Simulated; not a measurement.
## Two inputs for In₃GaN₄

Cell: a computed structure from the Materials Project (it need not be an observed phase), taken as it stands.

```
CELL_PARAMETERS angstrom
6.97147 0.00000 0.00000
-3.48573 6.03747 0.00000
0.00000 0.00000 5.66810
ATOMIC_POSITIONS crystal
In 0.16961 0.83039 0.49908
In 0.66078 0.83039 0.49908
In 0.16961 0.33922 0.49908
In 0.83039 0.66078 0.99908
In 0.33922 0.16961 0.99908
In 0.83039 0.16961 0.99908
Ga 0.66667 0.33333 0.49938
Ga 0.33333 0.66667 0.99938
N 0.17696 0.82304 0.88577
N 0.64608 0.82304 0.88577
N 0.17696 0.35392 0.88577
N 0.66667 0.33333 0.84607
N 0.33333 0.66667 0.34607
N 0.82304 0.64608 0.38577
N 0.35392 0.17696 0.38577
N 0.82304 0.17696 0.38577
```

Sites (sets of like atoms) are named by element and the number of their first atom in this list.

Reference run. The numbers come from a DFT calculation (PBE, plane waves and PAW (field gradients read without the response of the frozen cores, which leaves them typically 4 to 6 % off), scalar-relativistic, 420 eV cutoff, Γ-centred 6×6×6 k-points, Fermi–Dirac smearing 0.05 eV).

**Question.** The input is changed as follows: `scf.mixing.preconditioner`: not typed → local_kerker; `total_charge`: not typed → 1; `kpoints.mp_grid.shift`: not typed → [0.5, 0.5, 0.5]. What happens to V_zz (10²¹ V/m²) and η?

**Answer.** 

```json
{"site": "In", "atom": "1", "V_zz reference": "3.14", "η reference": "0.24", "V_zz changed": "3.04", "η changed": "0.22"}
{"site": "Ga", "atom": "7", "V_zz reference": "-0.74", "η reference": "0.00", "V_zz changed": "-0.80", "η changed": "0.01"}
{"site": "N9", "atom": "9", "V_zz reference": "0.79", "η reference": "0.43", "V_zz changed": "0.69", "η changed": "0.42"}
{"site": "N10", "atom": "10", "V_zz reference": "0.79", "η reference": "0.43", "V_zz changed": "0.70", "η changed": "0.39"}
{"site": "N12", "atom": "12", "V_zz reference": "0.93", "η reference": "0.00", "V_zz changed": "0.50", "η changed": "0.04"}
```

The largest change of V_zz is on N12, from 0.93 to 0.50. In per cent, |V_zz| changes by -3 on In (all sites that start above 2). On N10, N9 V_xx and V_yy change places (or their axes turn by over 50°), so the two values of η hide a larger change. The changed cell holds a charge of +1 on a uniform background, so it isn't the neutral crystal. It has an odd number of electrons and no spin polarisation, so the extra carrier is shared by both spins and spread out, where a real one carries spin and can localise. Symmetry makes η zero on N12; the changed mesh lacks the crystal's symmetry, and the η that it gives there is an artefact. SCF iterations: 8 and 9. New warnings: symmetry narrowed by mesh.

On the reference run: With no gap above 0.1 eV, as in a metal, the gradients can converge slowly in k. Without spin–orbit coupling (the program notes it for In) the gradients can shift by some per cent, and by up to a factor of two, as the program warns. Semilocal functionals make gaps too small and can close them, so the real compound need not be a metal.

Of two timed runs behind this (inputs of 16 atoms), the shorter took 21 s of wall time and the longer 32 s, on one thread of AMD EPYC 9R45 (Zen 5). Launch command: `dft run input.yaml --threads 1 --pin off --max-ram 3072MiB --backend cpu --events-out ev --progress --plain --runs-dir out`. The hosts were shared with other jobs. The program was a development build.
